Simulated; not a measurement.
## Two runs on ZnCu

The cell is the one relaxed in the Materials Project (mp-987), not relaxed further here; entries there can be hypothetical. The listed cell was then made from it by scaling, straining or moving an atom.

First run: DFT, r2SCAN, all-electron LAPW, scalar-relativistic.

Command: `dft run input.yaml --threads 1 --pin off --max-ram 2048MiB --backend cpu --events-out ev --progress --plain --runs-dir out` The run took 87 s on 1 thread of AMD EPYC 7R43 64-Core Processor (Zen 3), with other jobs on the host, peak memory 0.98 GiB.

```yaml
crystal:
  lattice:
    - [2.92055392, -0.0146027696, 0.0]
    - [-0.0146027696, 2.92055392, 0.0]
    - [0.0, 0.0, 2.92055392]
  atoms:
    - { symbol: Zn, position: [0.5, 0.5, 0.5] }
    - { symbol: Cu, position: [0.0, 0.0, 0.0] }
kpoints:
  mp_grid: { grid: [12, 12, 12] }
scf:
  occupations: { method: fermi_dirac, width: 0.05 }
hamiltonian:
  xc: r2scan
  pseudopotentials: { kind: all_electron, lapw: { basis_error: 0.001 } }
output:
  forces: true
  stress: true
  eigenvalues: true
```

Result: converged; pressure -0.12 GPa; 10 SCF iterations.

The input is then changed:

```diff
@@ -14,7 +14,10 @@
   xc: r2scan
   pseudopotentials: { kind: all_electron, lapw: { basis_error: 0.001 } }
+  hubbard: { sites: [{ species: Cu, l: d, u_eff: 3.0 }], double_counting: fll }
 output:
   forces: true
   stress: true
   eigenvalues: true
+basis:
+  xc_grid: 2
```

(1) What does the second run give?

Results:

(1) It converged; pressure 0.34 GPa; 9 SCF iterations.
